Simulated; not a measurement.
What moves the pressure of CuI?

```
CELL_PARAMETERS angstrom
0.00000 3.03150 3.03150
3.03150 0.00000 3.03150
3.03150 3.03150 0.00000
ATOMIC_POSITIONS crystal
Cu 0.75000 0.75000 0.75000
I 0.00000 0.00000 0.00000
```

Atom numbers follow the list: Cu1, I2.

The cell is COD entry 9004456, as deposited and not checked against the literature; nothing was relaxed. It differs from other determinations.

Level of theory: DFT, PBE, all-electron LAPW, scalar-relativistic.

Numerical set-up: a Γ-centred 9×9×9 k mesh, Fermi–Dirac smearing of 0.03 eV, basis error target 1 meV/atom, no spin polarisation.

Spin–orbit coupling is off unless a change turns it on.

In this reference run the pressure is 0.3 GPa (positive in compression). Each change below is made alone, on the same k mesh, with fractional coordinates held unless an atom is moved; x, y and z are the Cartesian axes.

One change shifts the pressure by -0.8 GPa. Which?
A. volume scaled by 0.98
B. xy engineering shear strain of +1.5 %
C. volume scaled by 1.02
D. atom 1 (Cu) moved by (0.0693, 0.0693, 0.0693) Å

C. The others give: xy engineering shear strain of +1.5 %, 0.0 GPa; atom 1 (Cu) moved by (0.0693, 0.0693, 0.0693) Å, +0.3 GPa; volume scaled by 0.98, +0.9 GPa.

Timing: 5 timed runs behind this (inputs of 2 atoms) took 18 to 76 s of wall time each (median 27 s), on one thread of Arm Neoverse V1 or Arm Neoverse V2. Launch command: `dft run input.yaml --threads 1 --pin off --max-ram 2048MiB --backend cpu --events-out ev --progress --plain --runs-dir out`. The hosts were shared with other jobs. The program was a development build.
